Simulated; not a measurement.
**Structure relaxation of BaSn₃**

All numbers below come from DFT PBE, scalar-relativistic, plane waves, PAW. Cutoff 420 eV, Γ-centred k mesh, Gaussian smearing, no spin polarisation in the final step.

The start is a database structure of BaSn₃, space group P6_3/mmc (No. 194).

```yaml
crystal:
  lattice:
    - [7.22790, 0.00000, 0.00000]
    - [-3.61395, 6.25955, 0.00000]
    - [0.00000, 0.00000, 5.46900]
  atoms:
    - { symbol: Ba, position: [0.33333, 0.66667, 0.25000] }
    - { symbol: Ba, position: [0.66667, 0.33333, 0.75000] }
    - { symbol: Sn, position: [0.71861, 0.85930, 0.75000] }
    - { symbol: Sn, position: [0.85930, 0.71861, 0.25000] }
    - { symbol: Sn, position: [0.14069, 0.85930, 0.75000] }
    - { symbol: Sn, position: [0.28139, 0.14069, 0.25000] }
    - { symbol: Sn, position: [0.14069, 0.28139, 0.75000] }
    - { symbol: Sn, position: [0.85930, 0.14069, 0.25000] }
```

Steps on the 3×3×4 mesh (8 atoms). 5 of 5 steps are shown, and the free energy counts from the last. Trial steps that were taken back and renewals of the plane-wave basis can be among the rows.

| step | ΔF (meV/atom) | V (Å³/atom) | P (GPa) | largest force component (eV/Å) |
| --- | --- | --- | --- | --- |
| 1 | 18.6 | 30.93 | 1.89 | 0.426 |
| 2 | 5.0 | 32.24 | -0.65 | 0.258 |
| 3 | 0.6 | 32.32 | -0.31 | 0.040 |
| 4 | 0.2 | 32.15 | 0.03 | 0.006 |
| 5 | 0.0 | 32.15 | 0.03 | 0.006 |

Steps on the 6×6×8 mesh (8 atoms). 4 of 6 steps are shown, and the free energy counts from the last.

```json
{"step": "1", "ΔF (meV/atom)": "16.7", "V (Å³/atom)": "32.15", "P (GPa)": "0.41", "largest force component (eV/Å)": "0.117"}
{"step": "2", "ΔF (meV/atom)": "0.9", "V (Å³/atom)": "32.56", "P (GPa)": "0.06", "largest force component (eV/Å)": "0.042"}
{"step": "4", "ΔF (meV/atom)": "0.1", "V (Å³/atom)": "32.63", "P (GPa)": "-0.01", "largest force component (eV/Å)": "0.009"}
{"step": "6", "ΔF (meV/atom)": "0.0", "V (Å³/atom)": "32.62", "P (GPa)": "0.00", "largest force component (eV/Å)": "0.000"}
```

A final relaxation ran on a 6×6×8 mesh. The relaxed crystal, P6_3/mmc (No. 194):

```cif
data_structure
_symmetry_space_group_name_H-M 'P6_3/mmc'
_symmetry_Int_Tables_number 194
_cell_length_a 7.3560
_cell_length_b 7.3560
_cell_length_c 5.5679
_cell_angle_alpha 90.000
_cell_angle_beta 90.000
_cell_angle_gamma 120.000
_cell_volume 260.92
loop_
_atom_site_label
_atom_site_type_symbol
_atom_site_symmetry_multiplicity
_atom_site_Wyckoff_symbol
_atom_site_fract_x
_atom_site_fract_y
_atom_site_fract_z
_atom_site_occupancy
Ba1 Ba 2 c 0.33333 0.66667 0.25000 1
Sn1 Sn 6 h 0.72000 0.86000 0.75000 1
```

```yaml
Volume_per_atom: 32.62 Å³
Density: 6.28 g/cm³
Energy_over_the_elements: -0.48 eV/atom
Gap_on_the_6×6×8_mesh: 0 eV (a metal)
```

Formation energies are uncorrected and refer to the elements' standard structures at the same level.

The final run used a 6×6×8 mesh on its 8-atom cell and 0.10 eV smearing. The k mesh leaves about 4 meV/atom of noise in metals.

A structure relaxed within its symmetry needn't be a true minimum.

Cost: 3 runs of about 4.3 core-minutes in all, on Intel Xeon Platinum 8488C (Sapphire Rapids) (shared hosts).